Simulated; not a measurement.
# Al2O3 (Pnnm): notebook

Runs on Al2O3. Level: PBE. Tasks: single point.

Program: an electronic-structure code. These are calculated values, not measurements. Logs are shortened: lines on timing, memory, paths and dates and some standing lists are left out, and cuts for length are marked.

**1. The crystal as given**

It takes space group Pnnm (No. 58, orthorhombic). The conventional cell has a = 4.614 Å, b = 9.563 Å, c = 3.120 Å, α = 90.00°, β = 90.00°, γ = 90.00°. Around Al (site symmetry m) lie 4 O at 1.68 to 1.82 Å. Around O (site symmetry 2/m) lie 2 Al at 1.68 Å. O (site symmetry m) is surrounded by 3 Al at 1.82 Å.

Measurements of this composition are mostly on another form, of space group No. 167.

**2. Single point, PBE**

File input.yaml:

```yaml
crystal:
  lattice:
    - [4.613777, 0.0, 0.0]
    - [0.0, 9.563279, 0.0]
    - [0.0, 0.0, 3.119862]
  atoms:
    - { symbol: Al, position: [0.982975, 0.824573, 0.0] }
    - { symbol: Al, position: [0.017025, 0.175427, 0.0] }
    - { symbol: Al, position: [0.482975, 0.675427, 0.5] }
    - { symbol: Al, position: [0.517025, 0.324573, 0.5] }
    - { symbol: O, position: [0.5, 0.5, 0.5] }
    - { symbol: O, position: [0.123635, 0.75305, 0.5] }
    - { symbol: O, position: [0.376365, 0.25305, 0.0] }
    - { symbol: O, position: [0.623635, 0.74695, 0.0] }
    - { symbol: O, position: [0.0, 0.0, 0.0] }
    - { symbol: O, position: [0.876365, 0.24695, 0.5] }
hamiltonian:
  xc: pbe
  pseudopotentials: { kind: paw }
kpoints:
  mp_grid: { grid: [6, 3, 9] }
scf:
  occupations: { method: fermi_dirac, width: 0.05 }
output:
  forces: true
  stress: true
  eigenvalues: true
```

Potentials or basis: built-in PAW.

Launch:

```bash
$ dft run input.yaml --threads 4 --pin off --max-ram 11264MiB --backend cpu --events-out ev --progress --plain --runs-dir out
```

The log of the run:

```text
Warning: RAYON_NUM_THREADS=4 ignored (pool sized by the plan → 4); use --threads N
Engine: dft, aarch64-unknown-linux-gnu
Pseudopotentials: kind: paw
Pseudopotential: Al, paw, valence charge 3, recommended cutoff 420 eV (normal), Al.paw
Pseudopotential: O, paw, valence charge 6, recommended cutoff 420 eV (normal), O.paw
Functional definition: PBE
  parameter kappa = 0.804
  parameter beta = 0.06672455060314922
  exchange = pbe_x(kappa = kappa, mu = beta*pi^2/3)
  correlation = pbe_c(beta = beta)
Crystal: 10 atoms, lattice volume = 137.657 Å³
Basis set: ecut = 420 eV, 2707 PW (Γ), exchange–correlation on 64×128×48 points (8 copies of the dense FFT grid, shifted against one another)
Bands: 34, of which v1, the nominal top of the filled ones, is band 24 counted from 1 (23 counted from 0)
Symmetry: 8 space group operations
Space group: Pnnm (ITA 58), of the structure as read, at distance tolerance 5.2e-5 Å
k-points: 40 of 162
Non-local potential: Al, projectors of the file, l = 0: 2, l = 1: 2, l = 2: 1
Non-local potential: O, projectors of the file, l = 0: 2, l = 1: 2, l = 2: 1
PAW form: soft (Blöchl's): semilocal exchange-correlation on the pseudo side does not see the compensation charge
PAW one-centre angular grid: Al, 110 points (default); XC on 64 Gauss nodes
PAW one-centre angular grid: O, 110 points (default); XC on 64 Gauss nodes
Initial density: superposition of atomic densities (neutral atoms: chi_scale 0, normalization atom), corrected by the library's trained network
Initial wavefunctions: pseudopotential atomic-orbital guess
Functional: x = pbe(κ = 0.804, μ = 0.2195149727645171), c = pbe(β = 0.06672455060314922)
SCF iter   1: F=—  HF=-5568.650478 eV  |F-HF|=—  |Δ(HF+E_count)|=         —  Δρ=1.48e-3  dr2=1.89e-3  ethr=1.77e-3  ⟨swp⟩=6.8  Hψ=6996  notcnv=0  defer=5
preconditioner: auto → Resta (q_TF=auto, 2.289 Å⁻¹)  ε∞=3.1  [insulator: Δε(μ)=3.526 eV  Ē_g=15.143 eV  σ=0.050 eV  W_gap=1.00  n_scr=22 (ndim 8)  ℏωp=21.9 eV  f_vac=0.149  D(μ)=0.00/eV (n_scr^D=0)  ε∞_Penn≈3.1]
SCF iter   2: F=—  HF=-5568.650661 eV  |F-HF|=—  |Δ(HF+E_count)|=   1.83e-4  Δρ=8.07e-4  dr2=8.29e-4  ethr=3.94e-6  ⟨swp⟩=2.0  Hψ=2631  notcnv=0  defer=78
SCF iter   3: F=—  HF=-5568.650855 eV  |F-HF|=—  |Δ(HF+E_count)|=   1.94e-4  Δρ=6.82e-4  dr2=4.49e-4  ethr=1.73e-6  ⟨swp⟩=2.0  Hψ=2244  notcnv=0  defer=44
automatic band count: iteration 3 solves 33 bands in place of 34: the levels show a gap, and the empty bands left out lie too high to hold charge; the band table lists the bands solved (type scf.n_extra_bands for more)
SCF iter   4: F=—  HF=-5568.650752 eV  |F-HF|=—  |Δ(HF+E_count)|=   1.04e-4  Δρ=1.90e-4  dr2=3.93e-5  ethr=9.36e-7  ⟨swp⟩=2.0  Hψ=1804  notcnv=0  defer=44
SCF iter   5: F=—  HF=-5568.650002 eV  |F-HF|=—  |Δ(HF+E_count)|=   7.50e-4  Δρ=6.81e-5  dr2=5.15e-6  ethr=8.19e-8  ⟨swp⟩=2.0  Hψ=2128  notcnv=0  defer=44
SCF iter   6: F=—  HF=-5568.650004 eV  |F-HF|=—  |Δ(HF+E_count)|=   1.43e-6  Δρ=4.43e-5  dr2=2.11e-6  ethr=1.07e-8  ⟨swp⟩=2.0  Hψ=2030  notcnv=0  defer=44
SCF iter   7: F=-5568.650004 eV  HF=-5568.650004 eV  |F-HF|=2.73e-8  |Δ(HF+E_count)|=   2.40e-7  Δρ=8.01e-6  dr2=6.34e-8  ethr=2.08e-10  ⟨swp⟩=9.1  Hψ=6490  notcnv=0
SCF 1 converged in 7 iterations: F = -5568.650004 eV  dr2 = 6.34e-8
SCF converged after 7 iterations
Free energy (F): -5568.650004 eV
Harris-Foulkes:  -5568.650004 eV  (|F-HF|=2.73e-8)
Internal energy: -5568.650004 eV  (E = F + TS)
E sigma→0 (E₀):  -5568.650004 eV
Fermi energy:    4.690040 eV
--- Per-component energies (eV) ---
  E_band       = -187.943439
  E_kinetic    = 1166.436639
  E_local      = -3052.692298  (includes V_loc(G=0)·N_el)
  E_nonlocal   = 327.257447
  E_hartree    = 1146.021258
  E_xc         = -606.605120
  E_vxc        = -686.888104  (∫ρ·V_xc dr)
  E_paw        = -2822.685062  (= ΣΔE_a)
  E_vpaw       = -234.126182  (= ΣTr[D̂ρ^β])
  E_aug_tail   = 0.015087  (compensation charges beyond the density's cutoff)
  E_ewald      = -1726.397955
  E_smearing   = -0.000000  (= −TS)
  E_closure    = -0.000000  (closes the sum)
  Σ components = -5568.650004   (vs F -5568.650004, Δ=0.00e0)
--- Forces (eV/Å), atoms counted from 1 ---
  atom   1  Al    -0.04818382    -0.02691212     0.00000000
  atom   2  Al     0.04818382     0.02691212     0.00000000
  atom   3  Al    -0.04818382     0.02691212     0.00000000
  atom   4  Al     0.04818382    -0.02691212     0.00000000
  atom   5  O      0.00000000     0.00000000     0.00000000
  atom   6  O      0.15350697    -0.11258107     0.00000000
  atom   7  O     -0.15350697    -0.11258107     0.00000000
  atom   8  O      0.15350697     0.11258107     0.00000000
  atom   9  O      0.00000000     0.00000000     0.00000000
  atom  10  O     -0.15350697     0.11258107     0.00000000
  max |Σ_I F_I| component: 0.00e0 eV/Å
--- Stress (GPa, compression-positive) ---
        1.278008       0.000000       0.000000
        0.000000       1.681047       0.000000
        0.000000       0.000000      -2.932402
  P = ⅓ Tr σ = 0.0089 GPa (0.089 kbar)
--- Band table (eV; the first three rows and the last of 40) ---
  k-point 0: bands = ["-16.0682", "-15.9958", "-14.7552", "-14.7291", "-13.4665", "-13.3541", "-3.8444", "-3.3470", "-1.7733", "-1.3915", "-1.3758", "-1.3450", "-0.7840", "-0.3793", "-0.3770", "-0.1346", "-0.1198", "0.6533", "1.2453", "1.5488", "1.8108", "2.3301", "2.7897", "2.8503", "6.3714", "7.9153", "9.0238", "9.7708", "9.9253", "10.9326", "11.4219", "12.3404", "13.4126"]
  k-point 1: bands = ["-15.9987", "-15.9295", "-14.7498", "-14.7289", "-13.4475", "-13.3365", "-3.7375", "-3.2485", "-1.8433", "-1.6072", "-1.4445", "-1.4310", "-0.7316", "-0.5194", "-0.4943", "-0.4118", "-0.2314", "0.6614", "1.2082", "1.4639", "1.8548", "2.3069", "2.5714", "2.6802", "6.8190", "8.2629", "9.3153", "10.1529", "10.1817", "11.1722", "11.7017", "12.3134", "13.3299"]
  k-point 2: bands = ["-15.8037", "-15.7442", "-14.7525", "-14.7430", "-13.3963", "-13.2937", "-3.4398", "-2.9663", "-2.2767", "-2.1192", "-1.8054", "-1.2556", "-1.2155", "-0.6944", "-0.6578", "-0.5908", "-0.4448", "0.6464", "1.0965", "1.1922", "1.9549", "2.1792", "2.2422", "2.3013", "7.8498", "9.0538", "9.8433", "10.9562", "10.9587", "11.7034", "12.3156", "12.5374", "13.1614"]
  k-point 39: bands = ["-15.0695", "-15.0695", "-15.0596", "-15.0596", "-13.2563", "-13.2563", "-3.8931", "-3.8931", "-3.6086", "-3.6086", "-0.9648", "-0.9648", "-0.8756", "-0.8756", "-0.5065", "-0.5065", "0.5938", "0.5938", "0.8621", "0.8621", "1.7673", "1.7673", "2.1810", "2.1810", "9.9661", "9.9661", "10.9299", "10.9299", "11.1568", "11.1568", "11.5960", "11.5960", "13.0916"]
```

It took 2.4 s on 4 threads of Arm Neoverse V2, shared host; peak memory 0.49 GiB.

Results:

```
Free energy            : -5568.6500 eV
Pressure               : 0.0 GPa
Largest force          : 0.190 eV/Å
Band gap on the k mesh : 3.52 eV, direct
```

Forces on the atoms (eV/Å):
```
Al  -0.048 -0.027  0.000
Al   0.048  0.027  0.000
Al  -0.048  0.027  0.000
Al   0.048 -0.027  0.000
O    0.000  0.000  0.000
O    0.154 -0.113  0.000
O   -0.154 -0.113  0.000
O    0.154  0.113  0.000
O    0.000  0.000  0.000
O   -0.154  0.113  0.000
```

Stress tensor (GPa, compression positive):
```
 1.28  0.00  0.00
 0.00  1.68  0.00
 0.00  0.00 -2.93
```

Levels at points of the mesh, in eV from the valence-band top:
| k point | band 21 | band 22 | band 23 | band 24 | band 25 | band 26 | band 27 | band 28 |
| --- | --- | --- | --- | --- | --- | --- | --- | --- |
| (0.00, 0.00, 0.00) | -1.04 | -0.52 | -0.06 | 0.00 | 3.52 | 5.06 | 6.17 | 6.92 |
| (-0.50, 0.00, 0.00) | -0.88 | -0.88 | -0.02 | -0.02 | 6.01 | 6.01 | 6.55 | 6.55 |

Caveat: odd divisions of the mesh miss points on the zone boundary, where band edges often lie, so the gap on the mesh can be too wide; the pressure holds a Pulay correction of +0.5 GPa for the finite cutoff. A k mesh can miss the band edges.

**3. Single point, PBE**

Changes to input.yaml since step 2:

```diff
@@ -18,3 +18,3 @@
   xc: pbe
-  pseudopotentials: { kind: paw }
+  pseudopotentials: { kind: paw, level: accurate }
 kpoints:
@@ -27 +27,5 @@
   eigenvalues: true
+  write_density: true
+  write_potential: true
+  elf: true
+  volumetric_format: npy
```

Potentials or basis: built-in PAW earlier set.

Launch:

```bash
$ dft run input.yaml --threads 4 --pin off --max-ram 11264MiB --backend cpu --events-out ev --progress --plain --runs-dir out
```

Run time: 23 s. Hardware: 4 threads of Arm Neoverse V2, shared host; peak memory 1.4 GiB.

The run converged. Its results:

```
Free energy            : -13142.9249 eV
Pressure               : 0.0 GPa
Largest force          : 0.189 eV/Å
Band gap on the k mesh : 3.54 eV, direct
```

Forces in eV/Å, atoms in the order of the input:
```
Al  -0.047 -0.043  0.000
Al   0.047  0.043  0.000
Al  -0.047  0.043  0.000
Al   0.047 -0.043  0.000
O    0.000  0.000  0.000
O    0.153 -0.111  0.000
O   -0.153 -0.111  0.000
O    0.153  0.111  0.000
O    0.000  0.000  0.000
O   -0.153  0.111  0.000
```

Stress tensor (GPa, compression positive):
```
 1.27  0.00  0.00
 0.00  1.68  0.00
 0.00  0.00 -2.93
```

Levels at points of the mesh, in eV from the valence-band top:
```
            k point  band 38  band 39  band 40  band 41  band 42  band 43
 (0.00, 0.00, 0.00)    -0.51    -0.06     0.00     3.54     5.09     6.18
(-0.50, 0.00, 0.00)    -0.88    -0.02    -0.02     6.03     6.03     6.56
```

Caveat: odd divisions of the mesh miss points on the zone boundary, where band edges often lie, so the gap on the mesh can be too wide. A k mesh can miss the band edges.
